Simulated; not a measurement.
# Defects and dopants in In2O3

Calculated with a plane-wave PAW code (scalar-relativistic, PAW set soft_2), not measured. The host crystal, relaxed (Kohn–Sham gap 1.11 eV):

```
CELL_PARAMETERS angstrom
2.75622 1.59130 4.84570
-2.75622 1.59130 4.84570
0.00000 -3.18261 4.84570
ATOMIC_POSITIONS crystal
In 0.64255 0.64255 0.64255
In 0.85745 0.85745 0.85745
In 0.35745 0.35745 0.35745
In 0.14255 0.14255 0.14255
O 0.04586 0.75000 0.45414
O 0.75000 0.45414 0.04586
O 0.45414 0.04586 0.75000
O 0.95414 0.25000 0.54586
O 0.54586 0.95414 0.25000
O 0.25000 0.54586 0.95414
```

Atoms are relaxed in small periodic supercells at the host's cell. Formation energies are those of the neutral defect, with atoms from and to the elements' standard states and no corrections; they are left out where an element with a U changes, an open 4f shell is known to end too high at times, atoms moved far or the cell holds a carrier in a band. Distances are those to the atoms of the nearest element, out to 1.25 times the shortest (mean and range); atoms of other elements can lie among them. They are left out where the atom moved off its site or the cell is too small to hold the shell. Moments under 0.05 μB aren't shown.

| defect | method | host atoms | formation energy (eV) | moment on the added atom (μB) | nearest element, host → defect (Å) | notes |
| --- | --- | --- | --- | --- | --- | --- |
| Be on an In site | PBEsol | 40 | – | – | – | a c |
| C on an In site | PBEsol | 40 | – | – | – | a c |
| Mg on an In site | PBEsol | 40 | – | – | ? | c |
| Si on an In site | PBEsol | 40 | – | – | 6 O: 2.19 (2.13 to 2.26) → 1.87 (1.79 to 1.95) | b c d |
| S on an O site | PBEsol | 40 | 3.25 | – | 4 In: 2.19 (2.13 to 2.26) → 2.40 (2.34 to 2.46) | – |
| Ti on an In site | PBEsol | 40 | – | – | 6 O: 2.19 (2.13 to 2.26) → 2.02 (1.89 to 2.16) | b c d |
| Zn on an In site | PBEsol | 40 | – | 0.08 | 6 O: 2.19 (2.13 to 2.26) → 2.15 (2.06 to 2.23) | c |
| Ga on an In site | PBEsol | 40 | -0.34 | – | 6 O: 2.19 (2.13 to 2.26) → 2.07 (1.99 to 2.15) | – |
| Se on an O site | PBEsol | 40 | 4.41 | – | 4 In: 2.19 (2.13 to 2.26) → 2.46 (2.40 to 2.52) | – |

Notes: a, atoms moved by 0.8 Å or more, so the name tells the start and not the end, and no energy is given; b, the moment set at the start was not kept; c, the neutral cell holds a carrier in a band of the host; d, the odd electron ends without a moment, so a state with one unpaired electron may lie lower.

Problem. Fill in the withheld row.

Solution. nearest element, host → defect (Å): 6 O: 2.19 (2.13 to 2.26) → 2.16 (2.09 to 2.22).

Among the PBEsol rows the formation energy rises in the order Ga on an In site (-0.34), S on an O site (3.25), Se on an O site (4.41).

Caveats: atoms kept the symmetry of the start, so a distorted state could lie lower; small cells.

Cost: 37 of the runs behind this took 2.1 s to 4 min of wall time each (median 23 s), on 8 threads of various AMD EPYC and Arm Neoverse processors. For example: PBEsol single point (6 runs, 40 atoms), 2.1 to 3.5 s each; PBEsol cell relaxation (6 runs, 10 atoms), 8.3 to 12 s each; PBEsol relaxation (15 runs, 40 atoms), 23 s to 4 min each; PBEsol phonon run (4 runs), 1.9 to 2.8 min each. Launch command: `dft run input.yaml --threads 8 --pin off --max-ram 16384MiB --backend cpu --events-out ev --progress --plain --runs-dir out`. Each time covers all that its run computed. The machines were shared, so the times are rough. The program was a development build.
